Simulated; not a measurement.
## MgH₂O₂: a sublattice moved along a line

The calculation used an electronic-structure code, DFT LDA, scalar-relativistic, plane waves, PAW. Cutoff 420 eV, Γ-centred 9×9×6 k-points, Gaussian smearing of 0.05 eV. No spin polarisation. Energies are free energies at this smearing, counted from the undisturbed cell; pressure is positive in compression.

The undisturbed cell (as given, not relaxed at this level; it stands at 2.2 GPa, and it needn't be the usual structure):

```
Mg H O
1.0
     3.14979    0.00000    0.00000
    -1.57490    2.72780    0.00000
     0.00000    0.00000    4.77020
Mg H O
1 2 2
Direct
  0.00000 0.00000 0.00000
  0.33333 0.66667 0.41300
  0.66667 0.33333 0.58700
  0.33333 0.66667 0.22030
  0.66667 0.33333 0.77970
```

The cell holds layers and no dispersion correction was added, so their binding is poorly described.

Every Mg atom is moved by x along the Cartesian unit vector (-0.587, -0.339, 0.735); the cell and all other atoms stay fixed.

```csv
x (Å),ΔE (meV/cell),force along x on the moved atoms (eV/Å),pressure (GPa)
-0.2000,198.1,2.10,3.9
-0.1000,47.3,0.96,2.6
0.0000,0.0,0.00,2.2
0.0250,2.9,-0.23,2.2
0.0500,11.7,-0.47,2.3
0.0750,26.4,-0.71,2.4
0.1250,74.5,-1.22,2.8
0.1500,108.4,-1.50,3.1
0.1750,149.5,-1.79,3.5
```

By symmetry 0.2000 repeats -0.2000, -0.1500 repeats 0.1500, 0.1000 repeats -0.1000, -0.0500 repeats 0.0500 in energy, with the opposite slope along the path.

Cost: 8 of the runs behind this (LDA single point; inputs of 5 atoms) needed 1.6 to 5.2 s of wall time each (median 5.2 s), on one thread (processor not recorded). The program was a development build.
